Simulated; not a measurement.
# TaS₂: a line through a two-coordinate scan

One line of a two-coordinate grid on TaS₂ (P6_3/mmc, No. 194; 6 atoms in the cell): volume per atom is varied, at c/a of the conventional cell = 3.855.

Program: an electronic-structure code. Level of theory: DFT PBE+D3(BJ), scalar-relativistic, plane waves, PAW. These are calculated values, not measurements.

13 further runs of the same task are left out: 13 set aside as unsound or not needed.

### Step 1. The structure to begin with

It takes space group P6_3/mmc (No. 194, hexagonal). Conventional cell: a = 3.300 Å, b = 3.300 Å, c = 11.740 Å, α = 90.00°, β = 90.00°, γ = 120.00°. Ta (site symmetry -6m2) has 6 S at 2.47 Å as nearest neighbours. S (site symmetry 3m) has 3 Ta at 2.47 Å as nearest neighbours.

Structure file:

```xyz
6
Lattice="3.3004 0.0000 0.0000 -1.6502 2.8582 0.0000 0.0000 0.0000 11.7398" Properties=species:S:1:pos:R:3 pbc="T T T"
Ta    0.0000    0.0000    2.9350
Ta    0.0000    0.0000    8.8049
S     0.0000    1.9055    1.3688
S     1.6502    0.9527    7.2387
S     0.0000    1.9055    4.5011
S     1.6502    0.9527   10.3711
```

It is the result of an earlier relaxation at this level (volume 18.46 Å³/atom; gap on the mesh: none (metal)).

### Step 2. Plan of the line

The energy is mapped over volume and the cell's shape.

- volume per atom: 7 values from 16.24 to 20.67 Å³
- c/a of the conventional cell: 7 values from 3.153 to 4.013

Nothing else is relaxed (fractional coordinates fixed). Energies count from the relaxed crystal. Points are written as (first, second).

### Step 3. Point (16.24 Å³, 3.855)

The input, input.yaml:

```yaml
crystal:
  lattice:
    - [3.0790424003, 0.0, 0.0]
    - [-1.5395212001, 2.666528938, 0.0]
    - [0.0, 0.0, 11.869400549]
  atoms:
    - { symbol: Ta, position: [0.0, 0.0, 0.25] }
    - { symbol: Ta, position: [0.0, 0.0, 0.75] }
    - { symbol: S, position: [0.3333333333, 0.6666666667, 0.1165932393] }
    - { symbol: S, position: [0.6666666667, 0.3333333333, 0.6165932393] }
    - { symbol: S, position: [0.3333333333, 0.6666666667, 0.3834067607] }
    - { symbol: S, position: [0.6666666667, 0.3333333333, 0.8834067607] }
basis:
  ecutwfc: 420
kpoints:
  mp_grid: { grid: [15, 15, 4] }
hamiltonian:
  xc: pbe
  dispersion: d3bj
scf:
  occupations: { method: gaussian, width: 0.15 }
output:
  forces: true
  stress: true
  eigenvalues: true
  write_density: true
  write_potential: true
  elf: true
  volumetric_format: npy
```

Launch:

```
$ dft run input.yaml --threads 4 --pin off --max-ram 8192MiB --backend cpu --events-out ev --progress --plain --runs-dir out
```

What it wrote, shortened:

```text
Warning: RAYON_NUM_THREADS=4 ignored (pool sized by the plan → 4); use --threads N
[...]
Pseudopotentials: kind: paw
Pseudopotential: Ta, paw, valence charge 13, recommended cutoff 420 eV (normal), Ta.paw
Pseudopotential: S, paw, valence charge 6, recommended cutoff 420 eV (normal), S.paw
Functional definition: PBE
[...]
Crystal: 6 atoms, lattice volume = 97.452 Å³
Basis set: ecut = 420 eV, 1887 PW (Γ), exchange–correlation on 48×48×160 points (8 copies of the dense FFT grid, shifted against one another)
Bands: 31, of which v1, the nominal top of the filled ones, is band 25 counted from 1 (24 counted from 0)
Symmetry: 24 space group operations
Space group: P63/mmc (ITA 194), of the structure as read, at distance tolerance 4.6e-5 Å
k-points: 81 of 900
[...]
SCF iter   1: F=—  HF=-23480.430836 eV  |F-HF|=—  |Δ(HF+E_count)|=         —  Δρ=4.91e-3  dr2=5.51e-2  ethr=1.77e-3  ⟨swp⟩=5.7  Hψ=11633  notcnv=0
[...]
SCF iter   7: F=-23480.427907 eV  HF=-23480.427907 eV  |F-HF|=2.21e-9  |Δ(HF+E_count)|=   2.32e-7  Δρ=2.32e-6  dr2=8.00e-9  ethr=2.00e-10  ⟨swp⟩=14.1  Hψ=19456  notcnv=0
[...]
SCF converged after 7 iterations
Free energy (F): -23480.427907 eV
[...]
E sigma→0 (E₀):  -23480.404790 eV
Entropy (-TS):   -0.046235 eV (-7.706 meV/atom)
Fermi energy:    12.338099 eV
[...]
--- Forces (eV/Å), atoms counted from 1 ---
  atom   1  Ta     0.00000000    -0.00000000     0.00000000
  atom   2  Ta    -0.00000000     0.00000000     0.00000000
  atom   3  S      0.00000000    -0.00000000    -1.34195624
  atom   4  S     -0.00000000     0.00000000    -1.34195624
  atom   5  S      0.00000000    -0.00000000     1.34195624
  atom   6  S     -0.00000000     0.00000000     1.34195624
[...]
--- Stress (GPa, compression-positive) ---
       27.896108       0.000000       0.000000
       -0.000000      27.896108       0.000000
        0.000000       0.000000      12.597978
  P = ⅓ Tr σ = 22.7967 GPa (227.967 kbar)
--- Band table (eV; the first three rows and the last of 81) ---
[...]
```

Run time: 13 s. Hardware: 4 threads of Intel Xeon at 2.50GHz (Skylake/Cascade Lake), shared host; peak memory 0.55 GiB.

Density in a lattice plane of the grid's cell (edges 3.08 and 11.87 Å, at 0.000 of the third edge), which holds Ta.

Values in e/Å³, 12 rows by 6 columns:
```
0.09 0.15 0.34 0.49 0.34 0.15
0.60 0.44 0.45 0.52 0.45 0.44
3.07 3.94 0.60 0.26 0.60 3.94
0.60 0.44 0.45 0.52 0.45 0.44
0.09 0.15 0.34 0.49 0.34 0.15
0.02 0.03 0.07 0.09 0.07 0.03
0.09 0.15 0.34 0.49 0.34 0.15
0.60 0.44 0.45 0.52 0.45 0.44
3.07 3.94 0.60 0.26 0.60 3.94
0.60 0.44 0.45 0.52 0.45 0.44
0.09 0.15 0.34 0.49 0.34 0.15
0.02 0.03 0.07 0.09 0.07 0.03
```
Columns run along the first of these edges and rows up along the second, over one cell in 6 and 12 even steps from the bottom left corner. Atoms in the plane (fractional): Ta at (0.00, 0.25), Ta at (0.00, 0.75).

ELF in the same plane.

Ten even steps from ' ' (0.00) to '@' (0.79):
```
  ..**%%**..
..==@@@@@@==
..--%%@@%%--
@@##::**::##
  %%------%%
@@##::**::##
..--%%@@%%--
..==@@@@@@==
  ..**%%**..
      ..    
  ..**%%**..
..==@@@@@@==
..--%%@@%%--
@@##::**::##
  %%------%%
@@##::**::##
..--%%@@%%--
..==@@@@@@==
  ..**%%**..
      ..    
```
Columns run along the first of these edges and rows up along the second, over one cell in 6 and 20 even steps from the bottom left corner. Atoms in the plane (fractional): Ta at (0.00, 0.25), Ta at (0.00, 0.75).

Both are smooth fields of the valence electrons: close to the nuclei they are not physical.

Maxima of ELF outside the ion cores: 0.93 in the shell around S, 0.8 Å from S; 0.87 on the S–Ta line, 0.8 Å from S.

That is 184 meV/atom from the zero.

### Step 4. The run at (16.98 Å³, 3.855)

Changes to input.yaml since step 3:

```diff
@@ -2,5 +2,5 @@
   lattice:
-    - [3.0790424003, 0.0, 0.0]
-    - [-1.5395212001, 2.666528938, 0.0]
-    - [0.0, 0.0, 11.869400549]
+    - [3.1250496478, 0.0, 0.0]
+    - [-1.5625248239, 2.7063723831, 0.0]
+    - [0.0, 0.0, 12.0467538873]
   atoms:
@@ -25,5 +25 @@
   eigenvalues: true
-  write_density: true
-  write_potential: true
-  elf: true
-  volumetric_format: npy
```

Launch:

```
$ dft run input.yaml --threads 4 --pin off --max-ram 8192MiB --backend cpu --events-out ev --progress --plain --runs-dir out
```

What it wrote, shortened:

```text
Warning: RAYON_NUM_THREADS=4 ignored (pool sized by the plan → 4); use --threads N
[...]
Pseudopotentials: kind: paw
Pseudopotential: Ta, paw, valence charge 13, recommended cutoff 420 eV (normal), Ta.paw
Pseudopotential: S, paw, valence charge 6, recommended cutoff 420 eV (normal), S.paw
Functional definition: PBE
[...]
Crystal: 6 atoms, lattice volume = 101.886 Å³
Basis set: ecut = 420 eV, 1997 PW (Γ), exchange–correlation on 48×48×162 points (8 copies of the dense FFT grid, shifted against one another)
Bands: 31, of which v1, the nominal top of the filled ones, is band 25 counted from 1 (24 counted from 0)
Symmetry: 24 space group operations
Space group: P63/mmc (ITA 194), of the structure as read, at distance tolerance 4.7e-5 Å
k-points: 81 of 900
[...]
SCF iter   1: F=—  HF=-23480.924551 eV  |F-HF|=—  |Δ(HF+E_count)|=         —  Δρ=4.62e-3  dr2=4.78e-2  ethr=1.77e-3  ⟨swp⟩=5.5  Hψ=11544  notcnv=0
[...]
SCF iter   6: F=-23480.924784 eV  HF=-23480.924783 eV  |F-HF|=2.14e-7  |Δ(HF+E_count)|=   5.57e-6  Δρ=9.94e-6  dr2=8.78e-8  ethr=2.00e-10  ⟨swp⟩=9.1  Hψ=14594  notcnv=0
[...]
SCF converged after 6 iterations
Free energy (F): -23480.924784 eV
[...]
E sigma→0 (E₀):  -23480.900070 eV
Entropy (-TS):   -0.049428 eV (-8.238 meV/atom)
Fermi energy:    11.604184 eV
[...]
--- Forces (eV/Å), atoms counted from 1 ---
  atom   1  Ta     0.00000000    -0.00000000     0.00000000
  atom   2  Ta    -0.00000000     0.00000000     0.00000000
  atom   3  S     -0.00000000    -0.00000000    -0.48258374
  atom   4  S      0.00000000     0.00000000    -0.48258374
  atom   5  S      0.00000000    -0.00000000     0.48258374
  atom   6  S      0.00000000     0.00000000     0.48258374
[...]
--- Stress (GPa, compression-positive) ---
       18.491980       0.000000       0.000000
        0.000000      18.491980       0.000000
        0.000000       0.000000       3.328799
  P = ⅓ Tr σ = 13.4376 GPa (134.376 kbar)
--- Band table (eV; the first three rows and the last of 81) ---
[...]
```

Wall time 12 s (4 threads of Intel Xeon at 2.50GHz (Skylake/Cascade Lake), shared host); peak memory 0.55 GiB.

On the map this point reads 101 meV/atom.

### Step 5. Grid point (17.72 Å³, 3.855)

Changes to input.yaml since step 4:

```diff
@@ -2,5 +2,5 @@
   lattice:
-    - [3.1250496478, 0.0, 0.0]
-    - [-1.5625248239, 2.7063723831, 0.0]
-    - [0.0, 0.0, 12.0467538873]
+    - [3.1696810988, 0.0, 0.0]
+    - [-1.5848405494, 2.7450243535, 0.0]
+    - [0.0, 0.0, 12.2188036679]
   atoms:
```

Launch:

```
$ dft run input.yaml --threads 4 --pin off --max-ram 8192MiB --backend cpu --events-out ev --progress --plain --runs-dir out
```

What it wrote, shortened:

```text
[...]
SCF converged after 6 iterations
Free energy (F): -23481.187654 eV
[...]
E sigma→0 (E₀):  -23481.161584 eV
Entropy (-TS):   -0.052140 eV (-8.690 meV/atom)
Fermi energy:    10.931840 eV
[...]
--- Forces (eV/Å), atoms counted from 1 ---
  atom   1  Ta    -0.00000000     0.00000000     0.00000000
  atom   2  Ta    -0.00000000     0.00000000     0.00000000
  atom   3  S     -0.00000000    -0.00000000     0.25000310
  atom   4  S     -0.00000000    -0.00000000     0.25000310
  atom   5  S     -0.00000000    -0.00000000    -0.25000310
  atom   6  S     -0.00000000    -0.00000000    -0.25000310
[...]
--- Stress (GPa, compression-positive) ---
       10.836439       0.000000       0.000000
        0.000000      10.836439       0.000000
        0.000000       0.000000      -4.133931
  P = ⅓ Tr σ = 5.8463 GPa (58.463 kbar)
--- Band table (eV; the first three rows and the last of 81) ---
[...]
```

Wall time 12 s (4 threads of Intel Xeon at 2.50GHz (Skylake/Cascade Lake), shared host); peak memory 0.56 GiB.

Energy on the map's scale: 57 meV/atom.

### Step 6. Point (18.46 Å³, 3.855)

Changes to input.yaml since step 5:

```diff
@@ -2,5 +2,5 @@
   lattice:
-    - [3.1696810988, 0.0, 0.0]
-    - [-1.5848405494, 2.7450243535, 0.0]
-    - [0.0, 0.0, 12.2188036679]
+    - [3.2130945373, 0.0, 0.0]
+    - [-1.6065472686, 2.782621494, 0.0]
+    - [0.0, 0.0, 12.3861581317]
   atoms:
```

Launch:

```
$ dft run input.yaml --threads 4 --pin off --max-ram 8192MiB --backend cpu --events-out ev --progress --plain --runs-dir out
```

What it wrote, shortened:

```text
Warning: RAYON_NUM_THREADS=4 ignored (pool sized by the plan → 4); use --threads N
[...]
Pseudopotentials: kind: paw
Pseudopotential: Ta, paw, valence charge 13, recommended cutoff 420 eV (normal), Ta.paw
Pseudopotential: S, paw, valence charge 6, recommended cutoff 420 eV (normal), S.paw
Functional definition: PBE
[...]
Crystal: 6 atoms, lattice volume = 110.742 Å³
Basis set: ecut = 420 eV, 2225 PW (Γ), exchange–correlation on 48×48×180 points (8 copies of the dense FFT grid, shifted against one another)
Bands: 31, of which v1, the nominal top of the filled ones, is band 25 counted from 1 (24 counted from 0)
Symmetry: 24 space group operations
Space group: P63/mmc (ITA 194), of the structure as read, at distance tolerance 4.8e-5 Å
k-points: 81 of 900
[...]
SCF iter   1: F=—  HF=-23481.255476 eV  |F-HF|=—  |Δ(HF+E_count)|=         —  Δρ=4.06e-3  dr2=3.08e-2  ethr=1.77e-3  ⟨swp⟩=5.3  Hψ=11221  notcnv=0
[...]
SCF iter   6: F=-23481.260952 eV  HF=-23481.260952 eV  |F-HF|=1.88e-7  |Δ(HF+E_count)|=   4.93e-6  Δρ=9.08e-6  dr2=9.34e-8  ethr=2.00e-10  ⟨swp⟩=8.8  Hψ=13819  notcnv=0
[...]
SCF converged after 6 iterations
Free energy (F): -23481.260952 eV
[...]
E sigma→0 (E₀):  -23481.233834 eV
Entropy (-TS):   -0.054237 eV (-9.039 meV/atom)
Fermi energy:    10.311240 eV
[...]
--- Forces (eV/Å), atoms counted from 1 ---
  atom   1  Ta    -0.00000000    -0.00000000     0.00000000
  atom   2  Ta     0.00000000     0.00000000     0.00000000
  atom   3  S     -0.00000000    -0.00000000     0.87404806
  atom   4  S      0.00000000     0.00000000     0.87404806
  atom   5  S     -0.00000000    -0.00000000    -0.87404806
  atom   6  S      0.00000000     0.00000000    -0.87404806
[...]
--- Stress (GPa, compression-positive) ---
        4.568956       0.000000       0.000000
       -0.000000       4.568956       0.000000
        0.000000       0.000000     -10.130569
  P = ⅓ Tr σ = -0.3309 GPa (-3.309 kbar)
--- Band table (eV; the first three rows and the last of 81) ---
[...]
```

Run time: 11 s. Hardware: 4 threads of Intel Xeon at 2.50GHz (Skylake/Cascade Lake), shared host; peak memory 0.57 GiB.

Energy on the map's scale: 45 meV/atom.

(Part 1 of 2 ends here.)
